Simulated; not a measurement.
PbS (I4/mmm) from a database of computed structures, relaxed with r2SCAN+rVV10, was run under altered settings. All numbers are computed, without spin polarisation but where a row says otherwise.

```xyz
4
Lattice="5.9556 0.0000 0.0000 0.0000 2.9685 2.9685 0.0000 -2.9685 2.9685" Properties=species:S:1:pos:R:3 pbc="T T T"
Pb    4.4661   -1.4843    3.0310
Pb    1.4895    1.4843    3.0310
S     4.4647    1.4843    3.0308
S     1.4909   -1.4843    3.0308
```

The base run's other keys:
```yaml
kpoints:
  mp_grid: { grid: [2, 4, 4] }
hamiltonian:
  xc: hse06
scf:
  occupations: { method: fixed }
  n_extra_bands: 5
```

It takes 15 iterations with 1999 plane waves at 420 eV and 14 k points, and leaves a mean stress of +1.88 GPa. The gap over this mesh is 0.834 eV. It ran on 4 threads of Intel(R) Xeon(R) 6975P-C (Granite Rapids), with other jobs on the host.

Outcomes, with energy and stress as changes against the base:
```csv
setting,outcome,ΔF (meV/atom),Δ mean stress (GPa),gap on the mesh (eV),iterations,wall time
"PBE hybrid, exx coeff 0.05, omega 0.5 1/Å",converged,–,+0.9,0.387,12,11 s
"PBE hybrid, exx coeff 0.2, unscreened",converged,–,+0.2,1.233,15,11 s
"PBE hybrid, exx coeff 1.0, omega 0.5 1/Å",converged,–,-1.5,1.027,23,18 s
"PBE hybrid, exx coeff 1.5, omega 0.3 1/Å",refused,–,–,–,–,0.03 s
basis.ecutwfc: 600,converged,-0.7,0.0,0.834,14,20 s
```
A dash marks a value that wasn't obtained or can't be compared. Stress is positive in compression. The base took 12 s. The base's mesh is coarse for a hybrid, so its own values aren't converged.

- PBE hybrid, exx coeff 0.05, omega 0.5 1/Å. That is 5 % exact exchange, screened with ω = 0.5 1/Å, against HSE06's 25 % screened at 0.208 1/Å. The mean stress moves by +0.9 GPa and the gap on the mesh by -0.447 eV (to 0.387). Totals of different functionals aren't comparable.
- PBE hybrid, exx coeff 0.2, unscreened. That is 20 % exact exchange, at all ranges, against HSE06's 25 % screened at 0.208 1/Å. The mean stress moves by +0.2 GPa and the gap on the mesh by +0.399 eV (to 1.233). Totals of different functionals aren't comparable.
- PBE hybrid, exx coeff 1.0, omega 0.5 1/Å. That is 100 % exact exchange, screened with ω = 0.5 1/Å, against HSE06's 25 % screened at 0.208 1/Å. The mean stress moves by -1.5 GPa and the gap on the mesh by +0.193 eV (to 1.027). Totals of different functionals aren't comparable.
- PBE hybrid, exx coeff 1.5, omega 0.3 1/Å. It is rejected at once. Error: invalid value for `hamiltonian.xc.exx.coeff`: must be finite and in (0, 1]; got 1.5

Within 1 meV an atom, 0.1 GPa and 0.005 eV of the base stay: basis.ecutwfc: 600.

Spin-orbit coupling is left out; in compounds of Pb, Bi, Tl or Hg it can lower a gap by up to about 1 eV, split its edges or invert the bands.

The stress of a hybrid is loosely converged in these runs.

The meshes of the hybrids are coarse, so their gaps aren't converged to the digits shown.
